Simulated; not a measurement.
The cell is GaPO₄ (P3_121) from a database structure; cell and atoms were relaxed with r2SCAN. The symmetry is P3_121 (No. 152, trigonal); a = 4.904 Å, c = 11.082 Å in the conventional setting, 12.82 Å³ an atom. Around Ga lie 4 O at 1.82–1.83 Å; around P lie 4 O at 1.53 Å; around O lie 1 P at 1.53 Å and 1 Ga at 1.83 Å; around O lie 1 P at 1.53 Å and 1 Ga at 1.82 Å.

3 runs of the program on this cell differ in the functional (and in the settings that go with it). Levels are in eV from each run's valence top; v1 is the last filled band, c1 the first empty one.

Run A, mean stress 0.0 GPa (compression positive):

| point | v4 | v3 | v2 | v1 | c1 | c2 |
| --- | --- | --- | --- | --- | --- | --- |
| Γ | -0.46 | -0.17 | -0.10 | -0.10 | 5.41 | 7.19 |
| M | -0.29 | -0.20 | -0.01 | -0.01 | 7.35 | 7.40 |
| K | -0.30 | -0.14 | -0.14 | 0.00 | 7.56 | 7.69 |
| A | -0.17 | -0.17 | -0.17 | -0.10 | 5.98 | 5.98 |
| L | -0.29 | -0.17 | -0.04 | -0.02 | 7.35 | 7.40 |
| H | -0.27 | -0.13 | -0.10 | -0.10 | 7.55 | 7.55 |

Run B, mean stress +0.2 GPa (compression positive):

| point | v4 | v3 | v2 | v1 | c1 | c2 |
| --- | --- | --- | --- | --- | --- | --- |
| Γ | -0.47 | -0.18 | -0.11 | -0.11 | 6.68 | 8.51 |
| M | -0.31 | -0.21 | -0.01 | 0.00 | 8.69 | 8.73 |
| K | -0.32 | -0.14 | -0.14 | 0.00 | 8.91 | 9.04 |
| A | -0.18 | -0.18 | -0.16 | -0.12 | 7.27 | 7.27 |
| L | -0.31 | -0.17 | -0.05 | -0.02 | 8.68 | 8.74 |
| H | -0.27 | -0.12 | -0.11 | -0.11 | 8.90 | 8.90 |

Run C, mean stress +0.1 GPa (compression positive):

| point | v4 | v3 | v2 | v1 | c1 | c2 |
| --- | --- | --- | --- | --- | --- | --- |
| Γ | -0.47 | -0.18 | -0.11 | -0.11 | 7.44 | 9.28 |
| M | -0.32 | -0.21 | -0.01 | 0.00 | 9.46 | 9.51 |
| K | -0.32 | -0.14 | -0.14 | 0.00 | 9.69 | 9.82 |
| A | -0.19 | -0.19 | -0.16 | -0.12 | 8.03 | 8.03 |
| L | -0.31 | -0.17 | -0.05 | -0.02 | 9.46 | 9.52 |
| H | -0.27 | -0.12 | -0.11 | -0.11 | 9.68 | 9.68 |

Task: Match the runs to r2SCAN, HSE06, PBE0.

Result: A is r2SCAN, B is HSE06, C is PBE0. In order of the gap: r2SCAN 5.41, HSE06 6.68, PBE0 7.44 eV.

No spin polarisation and no zero-point or thermal motion.

The program warns that its thresholds are loose for a hybrid's stress.

The meshes of the hybrids are coarse, so their gaps aren't converged to the digits shown.

Wall-clock times with 18 atoms in the input: r2SCAN single point, 19 s; PBE band structure, 28 s; r2SCAN relaxation, 96 s; PBE relaxation, 2.3 min; HSE06 single point, 3.6 min; PBE0 single point, 3.7 min. They ran on one NVIDIA H100 GPU, with 2 threads of AMD EPYC 7R13 (Zen 3). This isn't a like-for-like benchmark. The hosts were shared with other jobs. The program was a development build.
